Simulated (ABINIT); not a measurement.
TePt:

```
CELL_PARAMETERS angstrom
1.98157 1.14406 6.66103
-1.98157 1.14406 6.66103
0.00000 -2.28812 6.66103
ATOMIC_POSITIONS crystal
Pt 0.12967 0.12967 0.12967
Pt 0.87033 0.87033 0.87033
Te 0.40200 0.40200 0.40200
Te 0.59800 0.59800 0.59800
```

| Property | Result |
| --- | --- |
| Program | ABINIT 10.8.3 (patched build) |
| Task | relaxation of cell and atoms |
| Functional | PBEsol |
| Potentials or basis | JTH PAW PBE v2.0 |
| Cutoff | 435 eV |
| k mesh | 7 × 7 × 7 |
| Occupations | fermi-dirac, width 0.05 eV |
| Spin | no spin polarisation |

At the start: pressure 1.5 GPa; volume 22.65 Å³/atom.

Task: How do energy, volume and symmetry change on relaxing?

Result: Over 11 steps the energy falls by 4.6 meV/atom and the volume is 22.66 Å³/atom (+0.1 %); space group R-3m (No. 166, to 0.05 Å).

The path:
| step | energy change (eV) | largest force (eV/Å) | pressure (GPa) | volume (Å³) |
| --- | --- | --- | --- | --- |
| 1 | 0.0000 | 0.3964 | 1.53 | 90.60 |
| 2 | -0.0083 | 0.3094 | 0.67 | 91.03 |
| 3 | -0.0149 | 0.1421 | -0.51 | 91.58 |
| 4 | -0.0161 | 0.0852 | -0.56 | 91.54 |
| 5 | -0.0175 | 0.0204 | -0.30 | 91.23 |
| 6 | -0.0177 | 0.0330 | -0.10 | 91.07 |
| 7 | -0.0178 | 0.0295 | 0.02 | 90.97 |
| 8 | -0.0179 | 0.0359 | 0.11 | 90.87 |
| 9 | -0.0181 | 0.0354 | 0.19 | 90.73 |
| 10 | -0.0182 | 0.0215 | 0.15 | 90.64 |
| 11 | -0.0183 | 0.0060 | 0.05 | 90.65 |

Final structure:
```xyz
4
Lattice="1.9887 1.1482 6.6172 -1.9887 1.1482 6.6172 0.0000 -2.2963 6.6172" Properties=species:S:1:pos:R:3 pbc="T T T"
Pt    0.0000    0.0000    2.5926
Pt    0.0000    0.0000   17.2589
Te    0.0000    0.0000    7.9556
Te    0.0000    0.0000   11.8959
```

Caveat: the PAW data sets were made with another functional, which shifts forces and pressure a little.

The PBEsol cell relaxation behind this (4 atoms in its input) needed 40 min of wall time on one thread of Arm Neoverse V2. Command: `abinit run.abi > log 2>&1`. The host was shared, so the time is rough.
